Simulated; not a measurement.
**NaFeO2: the effect of Hubbard term**

NaFeO2:

```
Fe Na O
1.0
     1.50900    0.87122    5.33705
    -1.50900    0.87122    5.33705
     0.00000   -1.74245    5.33705
Fe Na O
1 1 2
Direct
  0.50000 0.50000 0.50000
  0.00000 0.00000 0.00000
  0.23486 0.23486 0.23486
  0.76514 0.76514 0.76514
```

The cell is a database's computed one.

Alike in all runs:

| Property | Result |
| --- | --- |
| Program | unnamed code |
| Task | density of states |
| Functional | PBE |
| Potentials or basis | built-in PAW |
| Cutoff | 420 eV (not typed: the program's choice for these potentials) |
| k mesh | 7 × 7 × 7 |
| Occupations | fermi-dirac, width 0.05 eV |
| Spin | collinear spin, ferromagnetic start |
| Starting moments | [3.0, 0.0, 0.0, 0.0] μB |
| Hubbard projectors | ortho-atomic (the default) |
| Double counting | fll (the default) |

Task: One run gave: gap on the mesh 2.68 eV; pressure 8.4 GPa; largest force 0.21 eV/Å. Which Hubbard term did it use?
A. Fe d U = 6 eV
B. Fe d U = 5 eV
C. Fe d U = 8 eV

Result: C.

```csv
Hubbard term,gap on the mesh (eV),pressure (GPa),largest force (eV/Å)
Fe d U = 5 eV,1.77,7.4,0.20
Fe d U = 6 eV,2.12,7.8,0.21
Fe d U = 8 eV,2.68,8.4,0.21
```

Caveats: the magnetic or orbital state may not be the lowest; odd divisions of the mesh miss points on the zone boundary, where band edges often lie, so the gap on the mesh can be too wide; a cell with one magnetic atom can't hold antiferromagnetic order, which such compounds often take.

A k mesh can miss the band edges.

Cost: 3 timed runs behind this (inputs of 4 atoms) took 9.8 to 10 s of wall time each, on 2 threads of Arm Neoverse V1. Launch command: `dft run input.yaml --threads 2 --pin off --max-ram 5632MiB --backend cpu --events-out ev --progress --plain --runs-dir out`. The hosts were shared with other jobs. The program was a development build.
